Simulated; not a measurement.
## Formation energy of FeAgO2

Level of theory: DFT, PBE with spin–orbit coupling, two-component spinors; plane waves to 420 eV with PAW datasets, 12×12×12 k-mesh, Gaussian smearing of 0.05 eV. The datasets are the program's generated set soft_2.

The chain of runs began from a cell as deposited in COD, expanded in volume.

It takes space group R-3m (No. 166, trigonal). Conventional cell: a = 3.054 Å, b = 3.054 Å, c = 18.841 Å, α = 90.00°, β = 90.00°, γ = 120.00°. Around Fe (site symmetry -3m) lie 6 O at 2.05 Å. Ag (site symmetry -3m) is surrounded by 2 O at 2.10 Å. O (site symmetry 3m) is surrounded by 3 Fe at 2.05 Å and 1 Ag at 2.10 Å. (Neighbours are counted to 15 % beyond the shortest distance.)

The elements were computed in their standard states (gases as isolated molecules) with the same datasets, cutoff and functional. The compound's run is ferromagnetic, with site spin moments Fe 3.76; Ag 0.08; O 0.64 μB. Absolute energies hang on the potentials; compare differences alone.

Energy of the relaxed cell (4 atoms, smearing extrapolated to zero): -13206.592 eV. Elements, in eV/atom: Fe -4480.684, Ag -7592.907, O -564.970.

Q: What is the formation energy?

A: [-13206.592 − (1 × -4480.684 + 1 × -7592.907 + 2 × -564.970)] / 4 = -0.77 eV/atom, or -74 kJ per mole of atoms.

The value is for 0 K, without zero-point energy and without any correction for the binding of gas molecules. Uncorrected semilocal values for oxides, chalcogenides and halides often miss by tenths of an eV an atom. A negative value shows stability against the elements alone, not against other compounds or structures.

Site moments are of spin, integrated over Gaussian weights of 0.5 Å, which gives about a tenth less on f atoms than spheres do. No antiparallel order was tried.

Cost: the run behind this (4 atoms in its input, 2 SCF iterations) took 3.6 min of wall time on 4 threads of Arm Neoverse V2, with a peak memory of 2.6 GiB. Launch command: `dft run input.yaml --threads 4 --pin off --max-ram 7168MiB --backend cpu --events-out ev --progress --plain --runs-dir out`. The host was shared, so the time is rough. The program was a development build.
